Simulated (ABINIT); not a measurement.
# YbI2 (P-3m1) in ABINIT: notebook

Runs on YbI2. Level: LDA+U. Tasks: Hubbard U by linear response, Hund's J by linear response.

All numbers are computed with ABINIT 10.8.3 (patched build); they aren't measurements. Logs are shortened: lines on timing, memory, paths and dates and some standing lists are left out, and cuts for length are marked. The log counts tension as positive stress, the text compression.

## 1. The crystal as given

The structure is trigonal, space group P-3m1 (No. 164). The conventional cell has a = 4.496 Å, b = 4.496 Å, c = 7.697 Å, α = 90.00°, β = 90.00°, γ = 120.00°. Yb (site symmetry -3m) is surrounded by 6 I at 3.15 Å. I (site symmetry 3m) has 3 Yb at 3.15 Å as nearest neighbours.

The cell comes from a database or a generator and needn't be the stable form of this composition.

## 2. Hubbard U by linear response, LDA+U, collinear spin, ferromagnetic start

run.abi

```
ndtset 4

pp_dirpath "./"
pseudos "Yb.LDA_PW-JTH.xml, I.LDA_PW-JTH.xml"

acell 4.4956981404 4.4956981404 7.697032 Angstrom
rprim
     1.0000000000     0.0000000000     0.0000000000
    -0.5000000000     0.8660254038     0.0000000000
     0.0000000000     0.0000000000     1.0000000000
ntypat 2
znucl 70 53
natom 3
typat 1 2 2
xred
            0.0            0.0            0.0
            2/3            1/3   0.2308810000
            1/3            2/3   0.7691190000

ecut 15.0
pawecutdg 30.0

kptopt 2
ngkpt 4 4 2
nshiftk 1
shiftk 0.0 0.0 0.0

ixc 7

nband 27
occopt 3
tsmear 0.00183747

nsppol 2
spinat
     0.0000000000     0.0000000000     1.0000000000
     0.0000000000     0.0000000000     0.0000000000
     0.0000000000     0.0000000000     0.0000000000
nsym 1

usepawu 1
lpawu 3 -1
upawu 0.0 0.0 eV
jpawu 0.0 0.0 eV
dmatpuopt 2

nstep 120
tolvrs 1.0e-9

prteig 0
prtebands 0
prtden 0
prtwf 0

irdwfk 1
macro_uj 1
pawujat 1
pawujv1 -0.15 eV
pawujv2 -0.05 eV
pawujv3 0.05 eV
pawujv4 0.15 eV
```

gs.abi

```
pp_dirpath "./"
pseudos "Yb.LDA_PW-JTH.xml, I.LDA_PW-JTH.xml"

acell 4.4956981404 4.4956981404 7.697032 Angstrom
rprim
     1.0000000000     0.0000000000     0.0000000000
    -0.5000000000     0.8660254038     0.0000000000
     0.0000000000     0.0000000000     1.0000000000
ntypat 2
znucl 70 53
natom 3
typat 1 2 2
xred
            0.0            0.0            0.0
            2/3            1/3   0.2308810000
            1/3            2/3   0.7691190000

ecut 15.0
pawecutdg 30.0

kptopt 2
ngkpt 4 4 2
nshiftk 1
shiftk 0.0 0.0 0.0

ixc 7

nband 27
occopt 3
tsmear 0.00183747

nsppol 2
spinat
     0.0000000000     0.0000000000     1.0000000000
     0.0000000000     0.0000000000     0.0000000000
     0.0000000000     0.0000000000     0.0000000000
nsym 1

usepawu 1
lpawu 3 -1
upawu 0.0 0.0 eV
jpawu 0.0 0.0 eV
dmatpuopt 2

nstep 120
tolvrs 1.0e-9

prteig 0
prtebands 0
prtden 0
```

Potentials or basis: JTH PAW LDA v2.0.

Run with:

```bash
> abinit gs.abi > log 2>&1
> ln -s gso_WFK runi_DS1_WFK
> ln -s gso_WFK runi_DS2_WFK
> ln -s gso_WFK runi_DS3_WFK
> ln -s gso_WFK runi_DS4_WFK
> abinit run.abi > log 2>&1
> lruj runo_DS1_LRUJ.nc runo_DS2_LRUJ.nc runo_DS3_LRUJ.nc runo_DS4_LRUJ.nc > lruj.log 2>&1
```

run.abo:

```text
.Version 10.8.3 of ABINIT
 DATASET    1 : space group P1 (#  1); Bravais aP (primitive triclinic)
================================================================================
 Values of the parameters that define the memory need for DATASET  1.
     intxc =       0    ionmov =       0      iscf =      17    lmnmax =      32
     lnmax =       8     mgfft =      54  mpssoang =       4    mqgrid =    3587
     natom =       3  nloc_mem =       2    nspden =       2   nspinor =       1
    nsppol =       2      nsym =       1    n1xccc =       1    ntypat =       2
    occopt =       3   xclevel =       1
       mpw =        2537          nfft =       48600          nkpt =          20
 PAW method is used; the additional fine FFT grid is defined by:
   mgfftf=        72    nfftf =    145800
================================================================================
================================================================================
[... 29 lines left out ...]
 DATASET    4 : space group P1 (#  1); Bravais aP (primitive triclinic)
================================================================================
 Values of the parameters that define the memory need for DATASET  4.
     intxc =       0    ionmov =       0      iscf =      17    lmnmax =      32
     lnmax =       8     mgfft =      54  mpssoang =       4    mqgrid =    3587
     natom =       3  nloc_mem =       2    nspden =       2   nspinor =       1
    nsppol =       2      nsym =       1    n1xccc =       1    ntypat =       2
    occopt =       3   xclevel =       1
       mpw =        2537          nfft =       48600          nkpt =          20
 PAW method is used; the additional fine FFT grid is defined by:
   mgfftf=        72    nfftf =    145800
================================================================================
================================================================================

--------------------------------------------------------------------------------
------------- Echo of variables that govern the present computation ------------
--------------------------------------------------------------------------------
 -outvars: echo values of preprocessed input variables --------
            acell      8.4956382301E+00  8.4956382301E+00  1.4545282462E+01 Bohr
              amu      1.73040000E+02  1.26904470E+02
         atvshift1      -0.00551   -0.00551   -0.00551   -0.00551   -0.00551
                        -0.00551   -0.00551   -0.00551   -0.00551   -0.00551
                        -0.00551   -0.00551   -0.00551   -0.00551    0.00000
                         0.00000    0.00000    0.00000    0.00000    0.00000
                         0.00000    0.00000    0.00000    0.00000    0.00000
                         0.00000    0.00000    0.00000    0.00000    0.00000
                         0.00000    0.00000    0.00000    0.00000    0.00000
                         0.00000    0.00000    0.00000    0.00000    0.00000
                         0.00000    0.00000
         atvshift2      -0.00184   -0.00184   -0.00184   -0.00184   -0.00184
                        -0.00184   -0.00184   -0.00184   -0.00184   -0.00184
                        -0.00184   -0.00184   -0.00184   -0.00184    0.00000
                         0.00000    0.00000    0.00000    0.00000    0.00000
[... 124 lines left out ...]
 Spheres core radius: rc_sph= 2.50225171
 Shapefunction is SIN type: shapef(r)=[sin(pi*r/rshp)/(pi*r/rshp)]**2
 Radius for shape functions =  2.30948513
 Compensation charge density is not taken into account in XC energy/potential

- pspini: atom type   2  psp file is ./I.LDA_PW-JTH.xml
 Pseudopotential format is: paw10
 basis_size (lnmax)=  4 (lmn_size=  8), orbitals=   0   0   1   1
 Spheres core radius: rc_sph= 2.30022271
 Shapefunction is SIN type: shapef(r)=[sin(pi*r/rshp)/(pi*r/rshp)]**2
 Radius for shape functions =  2.10879093
 Compensation charge density is not taken into account in XC energy/potential

   9.79156567E+03                                ecore*ucvol(ha*bohr**3)
--------------------------------------------------------------------------------

-inwffil : will read wavefunctions from disk file runi_DS1_WFK

 ******************************************
 DFT+U Method used: FLL
 ******************************************
[... 1122 lines left out ...]
-Cartesian components of stress tensor (GPa)         [Pressure= -2.3048E+00 GPa]
- sigma(1 1)=  2.45089028E+00  sigma(3 2)= -2.80571112E-05
- sigma(2 2)=  2.45089358E+00  sigma(3 1)=  9.30168780E-06
- sigma(3 3)=  2.01257684E+00  sigma(2 1)= -4.84022188E-06

== END DATASET(S) ==============================================================
================================================================================

 -outvars: echo values of variables after computation  --------
            acell      8.4956382301E+00  8.4956382301E+00  1.4545282462E+01 Bohr
           etotal1    -2.7213139779E+02
           etotal2    -2.7208103685E+02
           etotal3    -2.7203069428E+02
           etotal4    -2.7198037132E+02
            fcart1     2.1314945506E-08  2.3585234978E-08 -5.2319261762E-09
                      -2.6244857896E-08 -9.0922624737E-09 -5.6572874263E-03
                       4.9299123899E-09 -1.4492972504E-08  5.6572926582E-03
            fcart2    -1.4940044141E-08 -7.2931670649E-08  2.1831475982E-08
                       3.9704888071E-08  2.4584341601E-08 -5.7405682542E-03
                      -2.4764843931E-08  4.8347329048E-08  5.7405464227E-03
            fcart3     3.6298412034E-09 -6.0535452325E-09  1.0149374038E-09
                       1.4684508435E-11  2.6389395641E-09 -5.8250804402E-03
                      -3.6445257118E-09  3.4146056683E-09  5.8250794252E-03
            fcart4     2.5584828294E-09 -1.9543446073E-08  7.2062319486E-08
                      -7.4279872815E-09  1.9491601365E-08 -5.9124202999E-03
                       4.8695044521E-09  5.1844708140E-11  5.9123482375E-03
            rprim      1.0000000000E+00  0.0000000000E+00  0.0000000000E+00
                      -5.0000000000E-01  8.6602540380E-01  0.0000000000E+00
                       0.0000000000E+00  0.0000000000E+00  1.0000000000E+00
           strten1     7.9491531911E-05  7.9491268885E-05  6.6363418942E-05
                      -1.6118686637E-11  1.9216117047E-10 -7.4994829280E-11
           strten2     8.0742876515E-05  8.0743891918E-05  6.7053606543E-05
                       1.2233308733E-09 -3.6032536728E-10 -3.1075213065E-10
           strten3     8.1992705168E-05  8.1992642773E-05  6.7714268163E-05
                      -2.1607188836E-11  8.7240205735E-11  5.6858621521E-12
           strten4     8.3304067555E-05  8.3304179741E-05  6.8406096501E-05
                      -9.5364182726E-10  3.1615794213E-10 -1.6451579787E-10
           xangst      0.0000000000E+00  0.0000000000E+00  0.0000000000E+00
                       2.2478490702E+00  1.2977962658E+00  1.7770984452E+00
                      -8.3187126454E-17  2.5955925316E+00  5.9199335548E+00
             xred      0.0000000000E+00  0.0000000000E+00  0.0000000000E+00
                       6.6666666667E-01  3.3333333333E-01  2.3088100000E-01
                       3.3333333333E-01  6.6666666667E-01  7.6911900000E-01
 Calculation completed.
```

gs.abo:

```text
.Version 10.8.3 of ABINIT
 Symmetries : space group P1 (#  1); Bravais aP (primitive triclinic)
================================================================================
 Values of the parameters that define the memory need of the present run
     intxc =       0    ionmov =       0      iscf =      17    lmnmax =      32
[... 352 lines left out ...]
           xangst      0.0000000000E+00  0.0000000000E+00  0.0000000000E+00
                       2.2478490702E+00  1.2977962658E+00  1.7770984452E+00
                      -8.3187126454E-17  2.5955925316E+00  5.9199335548E+00
             xred      0.0000000000E+00  0.0000000000E+00  0.0000000000E+00
                       6.6666666667E-01  3.3333333333E-01  2.3088100000E-01
                       3.3333333333E-01  6.6666666667E-01  7.6911900000E-01
 Calculation completed.
```

Wall time 15 min (1 thread of Arm Neoverse V1, shared host); peak memory 0.19 GiB.

Results:

```yaml
Free_energy: -7403.0172 eV
Pressure: -2.3 GPa
Largest_force: 0.297 eV/Å
Band_gap_on_the_k_mesh: 0.62 eV, indirect (least direct gap 0.66 eV)
Net_moment: 0.00 μB per cell
Hubbard_U_from_linear_response: 11.73 eV
```

Forces on the atoms (eV/Å):
```
Yb   0.000  0.000  0.000
I    0.000  0.000 -0.297
I    0.000  0.000  0.297
```

Eigenvalues of the final occupation matrices:
| site | spin | trace | eigenvalues |
| --- | --- | --- | --- |
| atom 1 | 1 | 6.85 | 0.98 0.98 0.98 0.98 0.98 0.98 0.98 |
| atom 1 | 2 | 6.85 | 0.98 0.98 0.98 0.98 0.98 0.98 0.98 |

Caveat: the shifted atom has its images in every cell, so this scalar value isn't converged in cell size and belongs to these projectors alone; the starting moments collapsed, and a magnetic state may lie lower; spin-orbit coupling is left out, which moves the levels of the heavy elements. A k mesh can miss the band edges.

(Continued in part 2 of 2.)
